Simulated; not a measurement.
Crystal: ZrTiN2.

```
CELL_PARAMETERS angstrom
3.15874 0.00000 0.00000
0.00000 3.15874 0.00000
0.00000 0.00000 4.45966
ATOMIC_POSITIONS crystal
Zr 0.00000 0.00000 0.00000
Ti 0.50000 0.50000 0.50000
N 0.50000 0.50000 0.00000
N 0.00000 0.00000 0.50000
```

The cell comes from a database or a generator and needn't be the stable form of this composition.

| Quantity | Value |
| --- | --- |
| Program | unnamed code |
| Task | relaxation of cell and atoms |
| Functional | LDA |
| Potentials or basis | built-in PAW |
| Cutoff | 420 eV (not typed: the program's choice for these potentials) |
| k mesh | 6 × 6 × 5 |
| Occupations | fermi-dirac, width 0.05 eV |
| Spin | no spin polarisation |
| Hubbard terms | Ti d U = 3 eV, Zr d U = 3 eV |

At the start: volume 11.12 Å³/atom.

Question: Where does the relaxation end?

Answer: It ends after 8 steps and the volume is 10.62 Å³/atom (-4.5 %); space group P4/mmm (No. 123, to 0.05 Å).

The path:
```
step  energy change (eV)  largest force (eV/Å)  volume (Å³)
   1              0.0000                0.0000        44.50
   2             -0.0808                0.0000        41.99
   3             -0.0848                0.0000        42.55
   4             -0.0850                0.0000        42.53
   5             -0.0850                0.0000        42.52
   6             -0.0794                0.0000        42.52
   7             -0.0795                0.0000        42.49
   8             -0.0794                0.0000        42.49
```

Final structure:
```cif
data_structure
_symmetry_space_group_name_H-M 'P 1'
_symmetry_Int_Tables_number 1
_cell_length_a 3.1193
_cell_length_b 3.1193
_cell_length_c 4.3673
_cell_angle_alpha 90.000
_cell_angle_beta 90.000
_cell_angle_gamma 90.000
_cell_volume 42.49
loop_
_atom_site_label
_atom_site_type_symbol
_atom_site_fract_x
_atom_site_fract_y
_atom_site_fract_z
_atom_site_occupancy
Zr1 Zr 0.00000 0.00000 0.00000 1
Ti1 Ti 0.50000 0.50000 0.50000 1
N1 N 0.50000 0.50000 0.00000 1
N2 N 0.00000 0.00000 0.50000 1
```

Caveat: the plane-wave basis is chosen anew once the cell has moved, so the energies of steps on either side of that aren't comparable; the pressure holds a Pulay correction of +0.6 GPa for the finite cutoff; U without spin polarisation on a metal has little footing; the PAW data sets come from PBE, with cores solved anew for the run's functional, which leaves a small shift of forces and pressure.

Timing: the LDA+U cell relaxation behind this (4 atoms in its input) took 12 s on 2 threads of Arm Neoverse V2, with a peak memory of 0.39 GiB. The command was `dft run input.yaml --threads 2 --pin off --max-ram 5632MiB --backend cpu --events-out ev --progress --plain --runs-dir out`. The host was shared, so the time is rough. The program was a development build.
